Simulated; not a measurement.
## Two states of CuF$_{2}$

```
Cu F
1.0
     4.57805    4.52818    0.00000
    -0.38462    4.52818    3.28895
     4.19343    0.00000    3.28895
Cu F
4 8
Direct
  0.00000 0.00000 0.00000
  0.50000 0.50000 0.50000
  0.25000 0.25000 0.25000
  0.75000 0.75000 0.75000
  0.27800 0.02200 0.02200
  0.77800 0.52200 0.52200
  0.27200 0.52800 0.92800
  0.77200 0.02800 0.42800
  0.22200 0.47800 0.47800
  0.72200 0.97800 0.97800
  0.22800 0.97200 0.57200
  0.72800 0.47200 0.07200
```

Method: PBE; PAW, plane waves to 420 eV, 4×4×4 (shifted by 0.5, 0, 0.5 steps) mesh, gaussian occupations (width 0.1125 eV), atoms fixed.

State A: Cu1 up, Cu2 down, Cu3 up, Cu4 down (collinear spin). State B: Cu1 down, Cu2 down, Cu3 up, Cu4 up (collinear spin).

Q: Compare the two self-consistent states.

A: State B is lower by 6.3 meV an atom at zero smearing.

```
state  free energy (meV/atom)  largest moment in a small sphere (μB)  net moment (μB/cell)  gap on mesh (eV)  pressure (GPa)  largest force (eV/Å)
    A                     6.3                                   0.65                  0.00              0.44             6.7                  0.28
    B                     0.0                                   0.62                  0.00              0.38             6.5                  0.25
```

Origin: a database entry at a rescaled volume. Caveats: an odd or shifted mesh can miss the band edges, so this level's true gap may be smaller.

Of two timed runs behind this (inputs of 12 atoms), the shorter needed 88 s of wall time and the longer 1.9 min, on 2 threads (processor not recorded). The program was a development build.
